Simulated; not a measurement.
**SnAs: further runs on the relaxed cell**

An exercise on one series of results from a longer session: the logs are not shown, and one member is left open.

The COD entry's cell or inner coordinates are ideal or old and differ from later refinements, so a difference from it is no clean test against experiment.

Program: an electronic-structure code. Level of theory: DFT PBEsol, scalar-relativistic, plane waves, PAW. These are calculated values, not measurements.

1 further run of the same task is left out (set aside as unsound or not needed).

### Starting point

It takes space group Fm-3m (No. 225, cubic). The conventional cell has a = 5.713 Å, b = 5.713 Å, c = 5.713 Å, α = 90.00°, β = 90.00°, γ = 90.00°. Sn (site symmetry m-3m) has 6 As at 2.86 Å in its first shell of neighbours. As (site symmetry m-3m) has 6 Sn at 2.86 Å in its first shell of neighbours.

Structure file:

```
CELL_PARAMETERS angstrom
0.00000 2.85649 2.85649
2.85649 0.00000 2.85649
2.85649 2.85649 0.00000
ATOMIC_POSITIONS crystal
Sn 0.00000 0.00000 0.00000
As 0.50000 0.50000 0.50000
```

It is the result of an earlier relaxation at this level (volume 23.31 Å³/atom; gap on the mesh: none (metal)).

Set-up of the first run:

The input, input.yaml:

```yaml
crystal:
  lattice:
    - [0.0, 2.8564879741, 2.8564879741]
    - [2.8564879741, 0.0, 2.8564879741]
    - [2.8564879741, 2.8564879741, 0.0]
  atoms:
    - { symbol: Sn, position: [0.0, 0.0, 0.0] }
    - { symbol: As, position: [0.5, 0.5, 0.5] }
basis:
  ecutwfc: 420
kpoints:
  mp_grid: { grid: [12, 12, 12] }
  band_path:
    path:
      - [[0.0, 0.0, 0.0], [0.5, 0.0, 0.5], [0.625, 0.25, 0.625]]
      - [[0.375, 0.375, 0.75], [0.0, 0.0, 0.0], [0.5, 0.5, 0.5], [0.5, 0.25, 0.75], [0.5, 0.0, 0.5]]
    npoints: 14
hamiltonian:
  xc: pbesol
scf:
  occupations: { method: gaussian, width: 0.1 }
  n_extra_bands: 6
output:
  forces: true
  stress: true
  eigenvalues: true
  populations: true
  dos: { projected: true, de: 0.02, nscf_kmesh: { grid: [18, 18, 18] } }
  bader: true
  write_density: true
  write_potential: true
  elf: true
  volumetric_format: npy
```

The run is started by

```console
> dft run input.yaml --threads 1 --pin off --max-ram 2560MiB --backend cpu --events-out ev --progress --plain --runs-dir out
```

Steps of the session up to this table: Bands, states and charges; Back to the database's cell; The cell scaled to 0.97 of its volume; Point at V/V0 = 1.03; Volume × 0.94; The cell scaled to 1.06 of its volume; Volume × 0.91; Point at V/V0 = 1.10; Volume × 0.88.

One of the session's tables, all rows but one given; the rest of the session is left out.

It belongs to the step «Energy against volume». 

```
volume (Å³/atom)  energy above the lowest point (meV/atom)  pressure (GPa)
          20.511                                      97.2           12.63
          21.210                                      51.1            8.59
          21.909                                      21.3            5.21
          22.608                                       4.9            2.36
          23.308                                       0.0           -0.04
          24.007                                       4.7           -2.05
          24.706                                         ?               ?
          25.638                                      44.8           -5.58
```

Estimate the missing values for volume (Å³/atom) = 24.706.

Worked estimate for «energy above the lowest point (meV/atom)». A straight line through the neighbours (24.007, 4.7) and (25.638, 44.8) gives 4.7 + (44.8 − 4.7) × (24.706 − 24.007) / (25.638 − 24.007) = 21.9; a parabola fitted to 3 rows on both sides gives 16.9.

**Answer.** energy above the lowest point (meV/atom): 17.5; pressure (GPa): -3.74. In «energy above the lowest point (meV/atom)» the line misses by +4.4 and the parabola by -0.6.

Wall-clock times with 2 atoms in the input, where recorded: PBEsol single point (9 runs), 1.5 to 17 s each; PBEsol cell relaxation, 14 s. They ran on one thread of various AMD EPYC, Arm Neoverse and Intel Xeon processors. The times give a sense of scale, and aren't a controlled comparison. The hosts were shared, so the times are rough. The program was a development build.
